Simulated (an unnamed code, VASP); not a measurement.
Given: the input of a run of VASP 6.6.1 on Fe.

The input INCAR:

```
ALGO = Normal ; EDIFF = 1E-7
ENCUT = 520 ; GGA = PE
ISIF = 2 ; ISMEAR = -1
ISPIN = 2 ; LASPH = T
LCHARG = F ; LMAXMIX = 4
LORBIT = 11 ; LREAL = F
LWAVE = F ; MAGMOM = 3 3
NBANDS = 19 ; NELM = 150
PREC = Accurate ; SIGMA = 0.05
```

Contents of KPOINTS:

```
k-points
0
Gamma
  12 11 6
```

The input POSCAR:

```
Fe
1.0
    2.4627457850      0.0000000000      0.0000000000
    1.2248160833      2.4049342687      0.0000000000
    0.0074000439     -0.0001641100      4.3568940460
Fe
2
Direct
    0.1369953700      0.2294846600      0.2499991000
    0.8630046300      0.7705153400      0.7500009000
```

Potentials or basis: VASP PAW PBE potentials, release 64 (Fe).

Run with:

```sh
$ cat potpaw_PBE.64/Fe/POTCAR > POTCAR
$ mpirun -np 1 vasp_std > vasp.out
```

Set up the same calculation for the unnamed code. Potentials there: unnamed-code PAW.

As run (the cutoff follows the program's own potentials):

Contents of input.yaml:

```yaml
crystal:
  lattice:
    - [2.462745785, 0.0, 0.0]
    - [1.2248160833, 2.4049342687, 0.0]
    - [0.0074000439, -0.00016411, 4.356894046]
  atoms:
    - { symbol: Fe, position: [0.13699537, 0.22948466, 0.2499991], spin: 3.0 }
    - { symbol: Fe, position: [0.86300463, 0.77051534, 0.7500009], spin: 3.0 }
hamiltonian:
  xc: pbe
  pseudopotentials: { kind: paw }
magnetization:
  spin_polarized: true
kpoints:
  mp_grid: { grid: [12, 11, 6] }
scf:
  occupations: { method: fermi_dirac, width: 0.05 }
output:
  forces: true
  stress: true
  eigenvalues: true
```

Potentials or basis: unnamed-code PAW.

Command:

```sh
$ dft run input.yaml --threads 1 --pin off --max-ram 2560MiB --backend cpu --events-out ev --progress --plain --runs-dir out
```

Both were run:

|  | VASP | unnamed code | unnamed code less VASP |
| --- | --- | --- | --- |
| gap on the k mesh at the Fermi level (eV) | none | none | - |
| pressure (GPa) | -10.1 | -9.9 | +0.13 |
| largest component of the traceless stress (GPa) | 0.75 | 0.73 | -0.020 |
| rms of the force components (eV/Å) | 0.034 | 0.036 | +0.0023 |
| net moment per atom (μB) | 2.64 | 2.64 | +0.001 |
| size of the moment on the site where the two differ most (μB) | 2.64 | 2.67 | +0.027 |

Site moments also hang on the region over which each program counts them. Atom by atom the forces differ by 0.002 eV/Å (rms over components). A gap of «none» marks a metal or a gap that the smearing closes. The two sets of potentials don't hold the same shells in valence.

Time and hardware:

- unnamed code: 64 s of wall time on 1 thread of an Arm Neoverse N1, started by `dft run input.yaml --threads 1 --pin off --max-ram 2560MiB --backend cpu --events-out ev --progress --plain --runs-dir out`.

Each run was timed once on a shared host, so it is rough. A run may also have computed things that aren't shown. The unnamed code was a development build.
